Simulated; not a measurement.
**All-electron card of BiF$_{3}$**

```xyz
4
Lattice="0.0000 2.8927 2.8927 2.8927 0.0000 2.8927 2.8927 2.8927 0.0000" Properties=species:S:1:pos:R:3 pbc="T T T"
Bi    0.0000    0.0000    0.0000
F     2.8927    2.8927    2.8927
F     1.4463    1.4463    1.4463
F     4.3390    4.3390    4.3390
```

Atoms are numbered in the order listed.

Structure: COD 7202529, as refined from experiment and not relaxed.

No spin–orbit coupling, which matters for the heavy atoms here.

Levels of theory: DFT, PBE, all-electron LAPW, scalar-relativistic; DFT, PBE, PAW with the program's default frozen-core files, scalar-relativistic.

For LAPW: a Γ-centred 8×8×8 k mesh, Fermi–Dirac smearing of 0.01 eV, basis error target 0.5 meV/atom, no spin polarisation. PAW takes a cutoff of 420 eV at this cell. The runs share mesh, smearing and spin set-up. Values come from LAPW unless marked.

```json
{
 "Band gap": "3.98 eV, indirect from W (0.5, 0.25, 0.75) to the line Γ–X (0.5, 0, 0.5)",
 "Smallest direct gap on the path": "4.20 eV",
 "Löwdin charges (with 0.12 e of the cell spilling out of the atomic basis, so their sizes and signs hang on that basis)": "Bi1 1.72, F2 -0.61, F3 -0.49 e",
 "Bader charges (from the PAW run)": "Bi1 +2.23, F2 -0.75, F3 -0.74 e",
 "Volume per atom": "12.10 Å³",
 "Pressure at this cell": "0.7 kbar"
}
```

Timing: of two timed runs behind this (inputs of 4 atoms), the shorter took 31 s of wall time and the longer 35 s, on one thread (processor not recorded). The program was a development build.
